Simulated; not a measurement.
## TiS2 under changes of volume

One of the cells (19.139 Å³/atom); the others are scaled copies at fixed shape and fractional positions:

```xyz
3
Lattice="3.4120 0.0000 0.0000 -1.7060 2.9549 0.0000 0.0000 0.0000 5.6950" Properties=species:S:1:pos:R:3 pbc="T T T"
Ti    0.0000    0.0000    0.0000
S     1.7060    0.9850    4.2713
S     0.0000    1.9699    1.4238
```

- Program: an electronic-structure code
- Functional: r2SCAN
- Potentials or basis: all-electron LAPW, scalar-relativistic
- Cutoff: 230 eV (chosen from the basis error)
- Basis error allowed: 0.002 eV/atom
- k mesh: 9 × 9 × 5
- Occupations: fermi-dirac, width 0.05 eV
- Spin: no spin polarisation

| volume (Å³/atom) | energy over the lowest point (meV/atom) | pressure (GPa) | largest force (eV/Å) |
| --- | --- | --- | --- |
| 17.991 | ? | ? | ? |
| 18.374 | 9.69 | 4.4 | 0.162 |
| 18.756 | 2.12 | 2.0 | 0.086 |
| 19.139 | 0.00 | -0.2 | 0.317 |
| 19.522 | 2.85 | -2.2 | 0.530 |
| 19.905 | 10.17 | -4.0 | 0.728 |
| 20.287 | 21.51 | -5.6 | 0.912 |

Question: What does the run at 17.991 Å³/atom give?

Answer: Energy over the lowest point 23.27 meV/atom; pressure 7.0 GPa; largest force 0.431 eV/Å.

Worked out: A Birch-Murnaghan fit of order 3 (a polynomial in V^(-2/3)) to the other rows has its minimum at 19.10 Å³/atom with B0 = V·E''(V) = 104 GPa and B' = 4.1 at fixed shape and positions, which overstates the stiffness. It gives 23.35 meV/atom at 17.991 Å³/atom, against the run's 23.27, and -dE/dV = 7.1 GPa, against 7.0.

Energies are extrapolated to zero smearing.

Cost: 7 timed runs behind this (r2SCAN single point; inputs of 3 atoms) took 13 to 18 s of wall time each (median 16 s), on 2 threads of AMD EPYC 7R43 (Zen 3). Launch command: `dft run input.yaml --threads 2 --pin off --max-ram 6144MiB --backend cpu --events-out ev --progress --plain --runs-dir out`. The hosts were shared, and the program was a development build.
